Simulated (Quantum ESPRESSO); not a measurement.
Runs of Quantum ESPRESSO 7.5 on MnPt3. Symmetry: Pm-3m, No. 221, cubic system. The conventional cell has a = 3.900 Å, b = 3.900 Å, c = 3.900 Å, α = 90.00°, β = 90.00°, γ = 90.00°. Pt (site symmetry 4/mmm) is surrounded by 8 Pt at 2.76 Å and 4 Mn at 2.76 Å. Around Mn (site symmetry m-3m) lie 12 Pt at 2.76 Å. 

| level | ASE optimiser | dispersion computed by | rVV10 parameter b | gap on the mesh (eV) | pressure (GPa) | moment (μB) | relaxed volume (Å³/atom) |
| --- | --- | --- | --- | --- | --- | --- | --- |
| PBEsol+D4 | LBFGS | dftd4 4.3.1 through ASE | - | none | 0.0 | 4.39 | (a) |
| PBEsol | BFGS | - | - | none | 0.0 | 4.39 | 14.44 |
| PBEsol+D3 | BFGS | - | - | none | 0.0 | 4.39 | 14.19 |
| PBEsol+D3(BJ) | BFGS | - | - | none | -0.1 | 4.39 | (b) |
| PBEsol+rVV10 | BFGS | - | 6.3 | none | -0.1 | 4.39 | 14.11 |

Alike in all rows: task relaxation of cell and atoms; potentials or basis GBRV 1.5 PBEsol; spin collinear, ferromagnetic start; cell relaxed; k mesh 3 × 3 × 3; cutoff (eV) 612; smearing fermi-dirac 0.05 eV; the mesh is coarse, so values aren't converged.

Q: Fill in the values left out.

A: (a) 14.23; (b) 14.17.

Caveats: all runs use coarse meshes; pairwise dispersion overbinds metals, which lowers pressure and volume (some runs); rVV10's parameter b was fitted to another functional (some runs).

A k mesh can miss the band edges, and the runs leave out spin-orbit coupling on Pt.

A gap of «none» marks a metal or a gap under the smearing width.

Run times: 5 timed runs behind this (inputs of 4 atoms) needed 61 to 69 s of wall time each (median 63 s), on 2 MPI ranks of Arm Neoverse V2. For example: PBEsol cell relaxation, 61 s; PBEsol+D3 cell relaxation, 63 s; PBEsol+D3(BJ) cell relaxation, 63 s; PBEsol+D4 cell relaxation, 64 s. Each time covers all that its run computed. The hosts were shared, so the times are rough.
